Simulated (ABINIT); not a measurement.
Runs of ABINIT 10.8.3 (patched build) on AlAs. It takes space group F-43m (No. 216, cubic). The conventional cell has a = 5.661 Å, b = 5.661 Å, c = 5.661 Å, α = 90.00°, β = 90.00°, γ = 90.00°. Around As (site symmetry -43m) lie 4 Al at 2.45 Å. Al (site symmetry -43m) is surrounded by 4 As at 2.45 Å. 

| task | level | spin | gap on the mesh (eV) | pressure (GPa) | V0 of scaled cells (Å³/atom) | B0 (GPa) |
| --- | --- | --- | --- | --- | --- | --- |
| band structure | PBE | SOC, no magnetisation | 1.34 | 2.5 | - | - |
| band structure | OLYP | SOC, no magnetisation | 1.64 | 3.0 | - | - |
| equation of state | AM05 | off | - | - | (b) | (a) |
| equation of state | PBE | SOC, no magnetisation | - | - | 23.50 | 67 |

Alike in all rows: potentials or basis JTH PAW PBE v2.0; cell as given; k mesh 8 × 8 × 8; cutoff (eV) 408; smearing fermi-dirac 0.05 eV.

Task: Estimate the missing entries.

Result: (a) 71; (b) 22.97.

Caveats: the PAW data sets were made with another functional, which shifts forces and pressure a little (some runs); pressures at fixed basis lie under the slope of the energies (some runs).

A k mesh can miss the band edges, and rows without SOC leave out spin-orbit coupling on As.

Wall times with 2 atoms in the input: AM05 equation of state, 45 s; OLYP band structure with spin-orbit coupling, 1.7 min; PBE band structure with spin-orbit coupling, 2.3 min; PBE equation of state with spin-orbit coupling, 3.5 min. They ran on one thread of AMD EPYC 9R45 (Zen 5). The times give a sense of scale, and aren't a controlled comparison. The hosts were shared, so the times are rough.
